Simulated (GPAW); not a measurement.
Os:

```
Os
1.0
     2.73410    0.00000    0.00000
    -1.36705    2.36780    0.00000
     0.00000    0.00000    4.31970
Os
2
Direct
  0.66667 0.33333 0.75000
  0.33333 0.66667 0.25000
```

- Program: GPAW 26.7.0
- Task: relaxation of cell and atoms
- Functional: PBEsol
- Dispersion: D3(BJ)
- Potentials or basis: PAW data sets generated in the run's folder for this functional
- Cutoff: 600 eV
- Basis: pw
- k mesh: 8 × 8 × 5
- Occupations: fermi-dirac, width 0.05 eV
- Spin: no spin polarisation

At the start: pressure -13.6 GPa; volume 13.98 Å³/atom.

Q: How do energy, volume and symmetry change on relaxing?

A: Over 3 steps the energy falls by 19.2 meV/atom and the volume is 13.54 Å³/atom (-3.2 %); space group P6_3/mmc (No. 194, to 0.05 Å).

The path:
| step | energy change (eV) | largest force (eV/Å) | pressure (GPa) | volume (Å³) |
| --- | --- | --- | --- | --- |
| 1 | 0.0000 | 0.0000 | -13.56 | 27.96 |
| 2 | -0.0366 | 0.0000 | -3.00 | 27.26 |
| 3 | -0.0383 | 0.0000 | 0.14 | 27.08 |

Final structure:
```
CELL_PARAMETERS angstrom
2.70440 0.00000 0.00000
-1.35220 2.34208 0.00000
0.00000 0.00000 4.27460
ATOMIC_POSITIONS crystal
Os 0.66667 0.33333 0.75000
Os 0.33333 0.66667 0.25000
```

Caveat: the real-space grid changes only in steps as the cell moves; pairwise dispersion overbinds metals, which lowers pressure and volume.

The PBEsol+D3(BJ) cell relaxation behind this (2 atoms in its input) took 48 s of wall time on one thread of Arm Neoverse V1. The host was shared with other jobs.
